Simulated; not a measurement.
# InGaP$_{2}$: a faulty run and its cure

Intended: InGaP$_{2}$, r2SCAN, plane waves and PAW. The input:

```yaml
crystal:
  lattice:
    - [2.0273717651, 1.1705036343, 6.6343427726]
    - [-2.0273717651, 1.1705036343, 6.6343427726]
    - [0.0, -2.3410072687, 6.6343427726]
  atoms:
    - { symbol: In, position: [0.119575, 0.119575, 0.119575] }
    - { symbol: Ga, position: [0.000219, 0.000219, 0.000219] }
    - { symbol: P, position: [0.500247, 0.500247, 0.500247] }
    - { symbol: P, position: [0.629958, 0.629958, 0.629958] }
basis:
  ecutwfc: 500
kpoints:
  mp_grid: { grid: [12, 12, 12] }
hamiltonian:
  xc: r2scan
scf:
  occupations: { method: gaussian, width: 0.1 }
  max_iter: 83
output:
  forces: true
  stress: true
  eigenvalues: true
```

Command:

```bash
dft run input.yaml --threads 1 --pin off --max-ram 2560MiB --backend cpu --events-out ev --progress --plain --runs-dir out
```

From the log (HF is the Harris–Foulkes energy, dr2 the density residual in eV):

```text
Pseudopotential: P, paw, valence charge 5, recommended cutoff 500 eV (meta_gga)
Crystal: 4 atoms, lattice volume = 94.462 Å³
Basis set: ecut = 500 eV, 2437 PW (Γ), FFT grids on a1−a3, a2−a3, a3, exchange–correlation on 120×120×216 points (64 copies of the dense FFT grid, shifted against one another)
Bands: 22, of which v1, the nominal top of the filled ones, is band 18 counted from 1 (17 counted from 0)
Symmetry: 6 space group operations
Space group: R3m (ITA 160), of the structure as read, at distance tolerance 4.6e-5 Å
k-points: 189 of 1728 (time reversal used)
PAW frozen core: In, regenerated for the run's functional (the file was generated under x = pbe(κ = 0.804, μ = 0.2195), c = pbe(β = 0.0667))
PAW frozen core: Ga, regenerated for the run's functional (the file was generated under x = pbe(κ = 0.804, μ = 0.2195), c = pbe(β = 0.0667))
PAW frozen core: P, regenerated for the run's functional (the file was generated under x = pbe(κ = 0.804, μ = 0.2195), c = pbe(β = 0.0667))
Initial density: superposition of atomic densities, corrected by the library's trained network
SCF iter   1: HF=-10920.734031 eV  Δρ=8.21e-3  dr2=6.27e-2  dr2_τ=1.77e-2
SCF iter   2: HF=-10920.741832 eV  Δρ=2.53e-3  dr2=4.69e-3  dr2_τ=2.58e-4
SCF iter   3: HF=-10920.741075 eV  Δρ=1.71e-3  dr2=1.84e-3  dr2_τ=3.73e-5
SCF iter   4: HF=-10920.741103 eV  Δρ=4.13e-4  dr2=1.72e-4  dr2_τ=5.63e-6
SCF iter   5: HF=-10920.741132 eV  Δρ=9.60e-5  dr2=1.18e-5  dr2_τ=4.14e-7
SCF iter   6: HF=-10920.741141 eV  Δρ=1.89e-5  dr2=4.78e-7  dr2_τ=3.99e-8
SCF iter   7: F=-10920.741141 eV  HF=-10920.741141 eV  Δρ=6.70e-6  dr2=4.44e-8  dr2_τ=2.55e-9
SCF 1 converged in 7 iterations: F = -10920.741141 eV  dr2 = 4.44e-8
SCF converged after 7 iterations
Free energy (F): -10920.741141 eV
E sigma→0 (E₀):  -10920.741081 eV
Entropy (-TS):   -0.000120 eV (-0.030 meV/atom)
Fermi energy:    6.789205 eV
--- Forces (eV/Å), atoms counted from 1 ---
  atom   1  In     0.00000000    -0.00000000     2.31696575
  atom   2  Ga     0.00000000     0.00000000    -2.33931469
  atom   3  P     -0.00000000    -0.00000000     1.93570626
  atom   4  P     -0.00000000     0.00000000    -1.91334186
--- Stress (GPa, compression-positive) ---
       -1.332613       0.000000       0.000000
        0.000000      -1.332613      -0.000000
        0.000000      -0.000000       2.886864
  P = ⅓ Tr σ = 0.0739 GPa (0.739 kbar)
```

Question: What is the cause?
A. Two atoms' positions swapped
B. A Hubbard U on a species that isn't in the cell
C. Lattice vectors in bohr read as angstrom
D. A relaxation cut at too few steps
E. A cutoff far under the potentials' need

Answer: A. Two unlike atoms sit on each other's sites. The cure is the atoms on their own sites.

Fix (which also takes the smearing and iteration limit of the reference run):

```diff
 crystal:
   atoms:
-    - { symbol: In, position: [0.119575, 0.119575, 0.119575] }
+    - { symbol: In, position: [0.500247, 0.500247, 0.500247] }
-    - { symbol: P, position: [0.500247, 0.500247, 0.500247] }
+    - { symbol: P, position: [0.119575, 0.119575, 0.119575] }
 scf:
-  occupations: { method: gaussian, width: 0.1 }
-  max_iter: 83
+  occupations: { method: gaussian, width: 0.02 }
```

With the mended input the run converges and gives a gap on the mesh of 0.95 eV, a largest force of 0.049 eV/Å. The faulty run's energy lay 325 meV per atom higher.

The mended run took 91 s on 1 thread of Oxide Virtual Turin-like Processor (Zen 5), with other jobs on the host, peak memory 0.84 GiB.